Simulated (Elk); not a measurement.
# FeSi$_{2}$: eigenvalues along the path

```yaml
crystal:
  lattice:
    - [2.68400, 0.00000, 0.00000]
    - [0.00000, 2.68400, 0.00000]
    - [0.00000, 0.00000, 5.12800]
  atoms:
    - { symbol: Fe, position: [0.00000, 0.00000, 0.00000] }
    - { symbol: Si, position: [0.50000, 0.50000, 0.27000] }
    - { symbol: Si, position: [0.50000, 0.50000, 0.73000] }
```

Atom numbers follow the list: Fe1, Si2, Si3.

The cell comes from COD entry 9016134, which wasn't checked; take it as a given geometry. It differs from other determinations.

Method: Elk 11.2.3 with local patches, DFT, PBE, all-electron APW+lo, Dirac cores, scalar-relativistic bands.

Sampling and basis: a Γ-centred 11×11×6 k mesh, Fermi–Dirac smearing of 0.0544 eV, R·Kmax = 8 on the mean sphere radius, lmax = 10, spin-polarised from start moments Fe1 up (the moments died away, and the run ended non-magnetic); local orbitals for empty d or f shells were added to the species files; no run of a second program bears this one out, and levels, gaps and moments can depend on Elk's basis and start.

Path points, in fractions of the reciprocal vectors: Γ (0.000, 0.000, 0.000), X (0.000, 0.500, 0.000), M (0.500, 0.500, 0.000), Z (0.000, 0.000, 0.500), R (0.000, 0.500, 0.500), A (0.500, 0.500, 0.500). Levels in eV from the Fermi level; bands 5 to 22, counted from the lowest band of the run. The gap is zero.

```
# k(1/Å) point b5 b6 b7 b8 b9 b10 b11 b12 b13 b14 b15 b16 b17 b18 b19 b20 b21 b22
0.000 Γ -14.02 -9.27 -8.02 -3.62 -1.68 -1.56 -1.56 -0.71 4.53 4.53 6.42 7.14 7.96 8.09 9.56 9.56 11.36 11.36
0.090 - -13.99 -9.25 -7.99 -3.62 -1.68 -1.58 -1.55 -0.74 4.14 4.57 6.46 7.37 7.75 8.10 9.57 9.84 11.03 11.39
0.180 - -13.90 -9.18 -7.91 -3.63 -1.69 -1.66 -1.53 -0.82 3.33 4.70 6.55 7.09 7.58 8.64 9.60 10.30 10.35 11.51
0.270 - -13.75 -9.08 -7.76 -3.65 -1.79 -1.71 -1.51 -0.94 2.44 4.90 6.28 6.77 7.62 8.87 9.64 9.95 10.88 11.70
0.360 - -13.54 -8.94 -7.57 -3.71 -1.96 -1.75 -1.47 -1.10 1.62 5.17 5.52 7.00 7.49 8.19 9.71 10.57 11.40 11.95
0.450 - -13.27 -8.76 -7.31 -3.85 -2.17 -1.85 -1.43 -1.27 0.94 4.76 5.49 6.82 7.29 7.89 9.78 11.27 11.92 12.26
0.540 - -12.95 -8.54 -7.01 -4.13 -2.40 -1.98 -1.44 -1.38 0.47 4.04 5.86 5.92 7.64 7.85 9.87 11.89 12.44 12.61
0.630 - -12.57 -8.30 -6.67 -4.57 -2.66 -2.13 -1.61 -1.33 0.20 3.38 5.04 6.27 7.85 8.03 9.97 12.45 12.98 12.98
0.720 - -12.15 -8.04 -6.28 -5.17 -2.92 -2.28 -1.77 -1.28 0.08 2.80 4.24 6.71 7.86 8.46 10.08 12.97 13.27 13.54
0.810 - -11.68 -7.77 -5.87 -5.85 -3.19 -2.44 -1.90 -1.23 0.05 2.31 3.56 7.17 7.86 8.91 10.19 13.19 13.46 14.10
0.900 - -11.18 -7.51 -6.56 -5.44 -3.45 -2.62 -2.01 -1.19 0.06 1.92 3.01 7.64 7.86 9.37 10.29 12.68 13.94 14.31
0.990 - -10.67 -7.29 -7.23 -5.02 -3.68 -2.85 -2.09 -1.16 0.08 1.63 2.61 7.86 8.08 9.81 10.37 12.10 13.81 14.39
1.080 - -10.22 -7.78 -7.13 -4.67 -3.83 -3.09 -2.14 -1.14 0.10 1.46 2.37 7.86 8.43 10.17 10.43 11.65 13.35 14.77
1.170 X -10.01 -8.03 -7.07 -4.51 -3.89 -3.20 -2.16 -1.13 0.10 1.40 2.30 7.86 8.58 10.31 10.45 11.47 13.17 14.93
1.261 - -9.99 -8.00 -7.05 -4.52 -3.90 -3.18 -2.14 -1.11 0.10 1.40 2.30 7.25 9.16 9.87 10.70 11.09 13.21 14.33
1.351 - -9.92 -7.91 -6.98 -4.54 -3.95 -3.09 -2.10 -1.02 0.10 1.41 2.33 6.37 9.19 9.93 10.21 10.89 13.32 13.32
1.441 - -9.81 -7.76 -6.86 -4.58 -4.01 -2.96 -2.05 -0.87 0.09 1.41 2.36 5.50 8.40 9.16 10.65 11.02 12.22 12.93
1.531 - -9.66 -7.55 -6.71 -4.62 -4.09 -2.79 -1.97 -0.67 0.08 1.41 2.41 4.66 7.56 8.08 11.10 11.14 11.34 11.78
1.621 - -9.48 -7.29 -6.51 -4.66 -4.18 -2.57 -1.91 -0.41 0.06 1.40 2.47 3.89 6.73 7.03 10.07 10.65 11.26 11.92
1.711 - -9.26 -6.97 -6.27 -4.70 -4.28 -2.34 -1.88 -0.10 0.04 1.37 2.54 3.22 5.94 6.04 9.06 9.57 11.38 12.49
1.801 - -9.02 -6.61 -6.01 -4.74 -4.37 -2.10 -1.90 0.00 0.26 1.30 2.61 2.70 5.15 5.23 8.11 8.54 11.52 13.04
1.891 - -8.76 -6.22 -5.72 -4.75 -4.46 -2.03 -1.91 -0.04 0.66 1.19 2.37 2.69 4.36 4.62 7.21 7.57 11.66 13.39
1.981 - -8.50 -5.79 -5.43 -4.74 -4.54 -2.26 -1.80 -0.05 1.02 1.12 2.25 2.76 3.72 4.14 6.39 6.64 11.81 12.53
2.071 - -8.26 -5.36 -5.16 -4.70 -4.61 -2.57 -1.83 -0.01 0.80 1.63 2.32 2.81 3.24 3.80 5.63 5.77 11.82 11.96
2.161 - -8.06 -4.95 -4.92 -4.66 -4.63 -2.90 -1.99 0.06 0.59 2.20 2.53 2.78 2.99 3.58 4.95 4.96 11.27 12.08
2.251 - -7.92 -4.76 -4.69 -4.63 -4.54 -3.16 -2.18 0.13 0.42 2.65 2.81 2.81 2.96 3.46 4.19 4.42 10.92 12.17
2.341 M -7.88 -4.70 -4.70 -4.50 -4.50 -3.27 -2.27 0.16 0.36 2.60 2.97 2.97 3.42 3.42 3.52 4.17 10.81 12.20
2.433 - -7.93 -4.77 -4.68 -4.68 -4.48 -3.18 -2.17 0.13 0.43 2.65 2.75 2.81 3.04 3.44 4.21 4.41 10.93 12.16
2.525 - -8.09 -5.00 -4.97 -4.62 -4.44 -3.06 -1.94 0.05 0.59 2.26 2.33 2.87 3.23 3.47 4.85 5.03 11.30 12.06
2.617 - -8.40 -5.27 -5.26 -4.52 -4.37 -3.01 -1.73 -0.05 0.72 1.92 2.00 3.25 3.52 3.53 5.30 5.90 11.89 11.90
2.709 - -8.83 -5.61 -5.40 -4.39 -4.28 -3.03 -1.66 -0.15 0.62 1.81 1.96 3.59 3.83 3.91 5.70 6.82 11.64 12.69
2.801 - -9.35 -6.00 -5.43 -4.22 -4.17 -3.10 -1.68 -0.21 0.32 1.73 2.33 3.69 4.34 4.59 6.08 7.77 11.35 13.28
2.893 - -9.92 -6.41 -5.44 -4.05 -4.02 -3.21 -1.72 -0.23 -0.02 1.73 2.83 3.81 4.83 5.42 6.52 8.68 11.10 12.93
2.985 - -10.49 -6.81 -5.50 -3.94 -3.79 -3.27 -1.72 -0.32 -0.19 1.77 3.40 3.96 5.35 6.10 7.22 9.26 11.17 12.51
3.077 - -11.05 -7.20 -5.68 -3.84 -3.54 -3.21 -1.69 -0.59 -0.06 1.86 4.00 4.14 5.91 6.56 8.20 9.25 11.88 12.17
3.169 - -11.58 -7.57 -5.96 -3.76 -3.27 -3.01 -1.64 -0.82 0.15 1.97 4.35 4.64 6.49 6.94 8.91 9.20 12.01 12.94
3.261 - -12.07 -7.91 -6.30 -3.71 -3.00 -2.71 -1.59 -1.01 0.45 2.13 4.60 5.30 7.09 7.33 8.49 9.86 12.31 14.12
3.353 - -12.51 -8.21 -6.66 -3.67 -2.72 -2.38 -1.54 -1.17 0.83 2.34 4.89 5.98 7.70 7.77 8.07 9.99 13.21 13.92
3.445 - -12.90 -8.49 -6.99 -3.64 -2.45 -2.07 -1.47 -1.29 1.30 2.60 5.23 6.66 7.67 8.25 8.30 9.81 12.73 14.40
3.536 - -13.24 -8.72 -7.29 -3.63 -2.20 -1.85 -1.39 -1.35 1.83 2.92 5.63 7.30 7.35 8.77 8.85 9.54 11.63 13.91
3.628 - -13.52 -8.92 -7.55 -3.62 -1.98 -1.74 -1.45 -1.16 2.42 3.29 6.09 7.00 7.98 9.07 9.20 9.49 10.79 12.79
3.720 - -13.74 -9.07 -7.75 -3.62 -1.80 -1.70 -1.50 -0.97 3.06 3.69 6.61 6.75 8.58 8.74 8.88 10.05 10.65 11.74
3.812 - -13.89 -9.18 -7.90 -3.62 -1.69 -1.67 -1.53 -0.83 3.70 4.09 6.57 7.18 8.13 8.37 9.09 10.65 10.78 10.96
3.904 - -13.99 -9.25 -7.99 -3.62 -1.68 -1.58 -1.55 -0.74 4.27 4.40 6.46 7.44 7.76 8.08 9.44 9.97 11.15 11.24
3.996 Γ -14.02 -9.27 -8.02 -3.62 -1.68 -1.56 -1.56 -0.71 4.53 4.53 6.42 7.14 7.96 8.09 9.56 9.56 11.36 11.36
4.084 - -13.99 -9.57 -7.69 -3.62 -1.69 -1.56 -1.56 -0.71 4.56 4.56 6.00 7.07 8.16 8.30 9.32 9.32 11.64 11.64
4.171 - -13.91 -10.12 -7.06 -3.62 -1.73 -1.56 -1.56 -0.71 4.65 4.65 5.21 6.91 8.33 8.83 8.83 8.86 12.25 12.25
4.259 - -13.77 -10.68 -6.35 -3.62 -1.81 -1.57 -1.57 -0.71 4.37 4.81 4.81 6.73 8.28 8.28 8.53 9.34 13.01 13.01
4.346 - -13.57 -11.23 -5.64 -3.61 -1.93 -1.58 -1.58 -0.71 3.61 5.02 5.02 6.57 7.76 7.76 8.71 9.69 13.83 13.83
4.434 - -13.32 -11.73 -4.97 -3.61 -2.10 -1.59 -1.59 -0.71 2.98 5.27 5.27 6.45 7.28 7.28 8.85 9.92 13.99 14.71
4.521 - -13.04 -12.16 -4.45 -3.61 -2.30 -1.60 -1.60 -0.71 2.57 5.51 5.51 6.37 6.90 6.90 8.93 10.05 13.82 15.64
4.609 Z -12.83 -12.43 -4.22 -3.60 -2.41 -1.60 -1.60 -0.71 2.43 5.63 5.63 6.34 6.73 6.73 8.96 10.09 13.77 16.50
4.699 - -12.80 -12.40 -4.20 -3.60 -2.46 -1.59 -1.56 -0.73 2.43 5.34 5.63 5.68 6.74 7.29 9.17 10.33 13.88 16.07
4.789 - -12.70 -12.32 -4.14 -3.60 -2.58 -1.57 -1.49 -0.81 2.44 4.66 4.71 5.83 6.79 7.80 9.59 11.02 14.21 15.17
4.879 - -12.55 -12.19 -4.04 -3.61 -2.75 -1.55 -1.43 -0.94 2.44 3.84 3.85 6.07 6.87 8.14 9.96 12.01 14.16 14.58
4.969 - -12.34 -12.01 -3.92 -3.63 -2.95 -1.51 -1.43 -1.09 2.44 3.02 3.12 6.38 6.97 8.41 10.16 13.05 13.28 14.25
5.059 - -12.06 -11.78 -3.83 -3.64 -3.17 -1.55 -1.46 -1.26 2.21 2.48 2.60 6.76 7.11 8.65 10.16 12.18 13.68 14.44
5.149 - -11.73 -11.50 -3.94 -3.51 -3.43 -1.82 -1.43 -1.41 1.58 2.33 2.46 7.19 7.27 8.81 9.98 11.36 13.22 15.72
5.239 - -11.35 -11.18 -4.22 -3.75 -3.31 -2.17 -1.60 -1.35 1.09 2.31 2.44 7.44 7.67 8.76 9.63 10.81 12.91 16.07
5.329 - -10.92 -10.82 -4.62 -4.17 -3.11 -2.52 -1.76 -1.30 0.76 2.42 2.49 7.64 8.18 8.34 9.20 10.70 12.73 15.50
5.419 - -10.44 -10.43 -5.14 -4.67 -2.91 -2.80 -1.90 -1.25 0.60 2.39 2.80 7.69 7.83 8.73 8.76 10.91 12.64 14.92
5.509 - -10.03 -9.93 -5.72 -5.22 -2.99 -2.73 -2.01 -1.21 0.54 2.34 3.22 6.96 8.01 8.37 9.29 11.24 12.58 14.21
5.599 - -9.65 -9.42 -6.32 -5.73 -3.11 -2.59 -2.09 -1.18 0.54 2.29 3.71 6.23 8.07 8.17 9.84 11.59 12.55 13.48
5.689 - -9.35 -8.95 -6.84 -6.11 -3.18 -2.50 -2.14 -1.16 0.57 2.25 4.26 5.53 7.88 8.28 10.31 11.87 12.53 12.90
5.779 R -9.23 -8.72 -7.08 -6.26 -3.20 -2.47 -2.15 -1.15 0.58 2.24 4.84 4.90 7.81 8.31 10.53 11.97 12.53 12.65
5.869 - -9.20 -8.71 -7.05 -6.24 -3.19 -2.45 -2.18 -1.16 0.58 2.29 4.83 4.96 7.81 7.94 10.06 12.36 12.38 12.96
5.959 - -9.12 -8.66 -6.95 -6.20 -3.16 -2.40 -2.26 -1.20 0.57 2.44 4.81 5.11 7.11 7.83 9.18 11.62 11.75 13.30
6.050 - -8.98 -8.60 -6.79 -6.13 -3.11 -2.37 -2.32 -1.26 0.56 2.67 4.78 5.34 6.15 7.84 8.26 10.52 10.68 14.41
6.140 - -8.79 -8.50 -6.57 -6.04 -3.05 -2.51 -2.21 -1.32 0.55 2.98 4.67 5.23 5.64 7.37 7.86 9.35 9.68 14.52
6.230 - -8.55 -8.39 -6.29 -5.93 -2.99 -2.66 -2.08 -1.35 0.52 3.35 4.07 4.81 5.93 6.53 7.84 8.30 8.72 13.72
6.320 - -8.26 -8.25 -5.96 -5.81 -2.95 -2.82 -1.93 -1.36 0.49 3.20 3.76 4.71 5.77 6.01 7.47 7.59 8.15 12.95
6.410 - -8.12 -7.91 -5.69 -5.58 -2.96 -2.94 -1.79 -1.30 0.45 2.39 4.17 4.63 5.14 5.49 6.66 7.59 8.09 12.26
6.500 - -7.98 -7.51 -5.59 -5.17 -3.09 -3.00 -1.67 -1.18 0.39 1.70 4.17 4.54 4.65 5.03 5.87 8.00 8.10 11.65
6.590 - -7.85 -7.08 -5.50 -4.73 -3.20 -3.16 -1.59 -0.97 0.32 1.15 3.74 3.79 4.45 5.17 5.49 8.13 8.54 11.14
6.680 - -7.73 -6.61 -5.43 -4.28 -3.45 -3.28 -1.58 -0.68 0.26 0.77 2.96 3.33 4.35 4.61 6.08 8.15 9.10 10.51
6.770 - -7.64 -6.11 -5.38 -3.86 -3.84 -3.34 -1.65 -0.31 0.20 0.54 2.20 3.02 4.20 4.27 6.72 8.17 9.64 9.68
6.860 - -7.58 -5.63 -5.35 -4.28 -3.53 -3.38 -1.77 0.11 0.17 0.43 1.54 2.83 3.95 4.22 7.40 8.18 8.89 10.06
6.950 A -7.56 -5.34 -5.34 -4.55 -3.39 -3.39 -1.83 0.16 0.40 0.40 1.18 2.76 3.87 4.20 8.06 8.19 8.19 10.23
7.042 - -7.58 -5.66 -5.32 -4.27 -3.52 -3.39 -1.76 0.11 0.17 0.41 1.56 2.83 3.96 4.22 7.36 8.23 8.87 10.09
7.134 - -7.66 -6.23 -5.25 -3.83 -3.81 -3.39 -1.64 -0.29 0.20 0.46 2.26 2.96 4.27 4.28 6.63 8.37 9.59 9.78
7.226 - -7.81 -6.84 -5.14 -4.10 -3.43 -3.39 -1.54 -0.63 0.26 0.54 3.04 3.08 4.39 4.81 5.95 8.58 9.45 10.25
7.318 - -8.07 -7.47 -4.98 -4.30 -3.39 -3.10 -1.50 -0.86 0.36 0.64 3.16 3.70 4.70 5.10 5.80 8.88 9.20 10.50
7.410 - -8.43 -8.08 -4.79 -4.36 -3.39 -2.88 -1.51 -0.95 0.49 0.78 3.22 3.91 4.59 5.49 6.70 9.11 9.24 10.66
7.502 - -8.88 -8.68 -4.55 -4.29 -3.40 -2.79 -1.58 -0.90 0.66 0.95 3.28 3.84 4.09 6.57 7.79 9.20 9.67 10.85
7.594 - -9.38 -9.24 -4.29 -4.13 -3.42 -2.78 -1.69 -0.74 0.89 1.15 3.36 3.66 3.68 7.78 8.97 9.47 10.15 11.09
7.686 - -9.89 -9.77 -3.99 -3.92 -3.44 -2.82 -1.82 -0.53 1.17 1.37 3.31 3.46 3.50 9.06 9.88 10.22 10.67 11.36
7.778 - -10.39 -10.26 -3.71 -3.67 -3.46 -2.87 -1.92 -0.35 1.50 1.64 3.04 3.38 3.58 10.32 10.50 11.22 11.48 11.67
7.870 - -10.87 -10.71 -3.56 -3.49 -3.34 -2.91 -1.95 -0.26 1.88 1.94 2.84 3.38 3.74 10.99 11.76 11.83 12.00 12.65
7.961 - -11.30 -11.10 -3.54 -3.51 -3.00 -2.92 -1.85 -0.28 2.28 2.32 2.69 3.54 3.93 11.65 12.24 12.29 13.25 13.49
8.053 - -11.69 -11.45 -3.62 -3.54 -2.91 -2.68 -1.65 -0.41 2.59 2.68 2.80 3.86 4.17 12.27 12.29 12.45 14.02 14.10
8.145 - -12.03 -11.75 -3.76 -3.56 -2.86 -2.37 -1.40 -0.61 2.52 3.13 3.33 4.32 4.44 11.55 12.09 12.73 14.14 14.18
8.237 - -12.32 -11.99 -3.91 -3.57 -2.78 -2.11 -1.17 -0.86 2.48 3.66 3.88 4.75 4.86 10.52 11.35 12.41 14.36 14.59
8.329 - -12.54 -12.18 -4.04 -3.59 -2.68 -1.89 -1.11 -0.97 2.45 4.25 4.46 5.07 5.45 9.46 10.52 11.67 14.51 15.00
8.421 - -12.70 -12.32 -4.14 -3.60 -2.57 -1.73 -1.34 -0.82 2.44 4.93 5.01 5.35 6.04 8.43 9.77 10.92 14.18 15.67
8.513 - -12.80 -12.40 -4.20 -3.60 -2.46 -1.63 -1.53 -0.74 2.43 5.45 5.56 5.68 6.53 7.47 9.19 10.33 13.88 16.25
8.605 Z -12.83 -12.43 -4.22 -3.60 -2.41 -1.60 -1.60 -0.71 2.43 5.63 5.63 6.34 6.73 6.73 8.96 10.09 13.77 16.50
8.700 - -12.87 -12.32 -4.27 -3.60 -2.42 -1.59 -1.57 -0.73 2.47 5.32 5.64 5.76 6.79 7.26 9.14 10.29 13.88 15.81
8.794 - -12.93 -12.07 -4.38 -3.60 -2.45 -1.58 -1.50 -0.80 2.58 4.49 5.16 5.67 6.96 7.77 9.51 10.84 14.14 14.78
8.888 - -12.95 -11.74 -4.54 -3.61 -2.49 -1.55 -1.46 -0.91 2.75 3.59 4.58 5.73 7.23 8.12 9.82 11.63 13.40 14.93
8.983 - -12.91 -11.35 -4.72 -3.64 -2.53 -1.51 -1.48 -1.04 2.51 3.22 4.03 5.84 7.57 8.38 9.88 12.37 12.55 15.00
9.077 - -12.82 -10.91 -4.89 -3.71 -2.59 -1.61 -1.47 -1.20 1.78 3.33 3.78 5.98 7.96 8.58 9.43 11.90 13.34 14.73
9.171 - -12.66 -10.42 -5.05 -3.87 -2.69 -1.81 -1.42 -1.36 1.17 2.98 4.17 6.17 8.34 8.39 8.93 11.91 13.97 14.52
9.266 - -12.43 -9.89 -5.17 -4.17 -2.84 -2.03 -1.52 -1.37 0.73 2.62 4.68 6.41 7.37 8.82 9.03 12.16 14.30 14.37
9.360 - -12.16 -9.33 -5.26 -4.64 -3.04 -2.20 -1.68 -1.31 0.45 2.33 5.02 6.56 6.69 9.15 9.25 12.55 14.24 14.41
9.455 - -11.82 -8.77 -5.38 -5.14 -3.26 -2.33 -1.82 -1.26 0.29 2.09 4.67 6.51 7.02 9.28 9.63 13.01 13.98 14.41
9.549 - -11.44 -8.23 -5.96 -5.20 -3.48 -2.45 -1.93 -1.22 0.19 1.89 3.90 6.94 7.38 9.45 9.95 13.37 13.42 14.26
9.643 - -11.01 -7.75 -6.64 -5.08 -3.67 -2.61 -2.03 -1.19 0.14 1.73 3.19 7.36 7.77 9.67 10.19 12.68 13.53 14.33
9.738 - -10.57 -7.41 -7.26 -4.87 -3.81 -2.83 -2.10 -1.16 0.12 1.58 2.67 7.66 8.14 9.95 10.35 12.07 13.39 14.55
9.832 - -10.19 -7.81 -7.15 -4.63 -3.88 -3.07 -2.14 -1.14 0.11 1.45 2.38 7.81 8.45 10.21 10.43 11.63 13.24 14.80
9.926 X -10.01 -8.03 -7.07 -4.51 -3.89 -3.20 -2.16 -1.13 0.10 1.40 2.30 7.86 8.58 10.31 10.45 11.47 13.17 14.93
```

Cost: the Elk run behind this (3 atoms in its input) took 13 min (wall time) on one thread of Intel Xeon Platinum 8488C (Sapphire Rapids). Launch command: `OMP_NUM_THREADS=1 elk`. The host was shared with other jobs, which can slow a run.
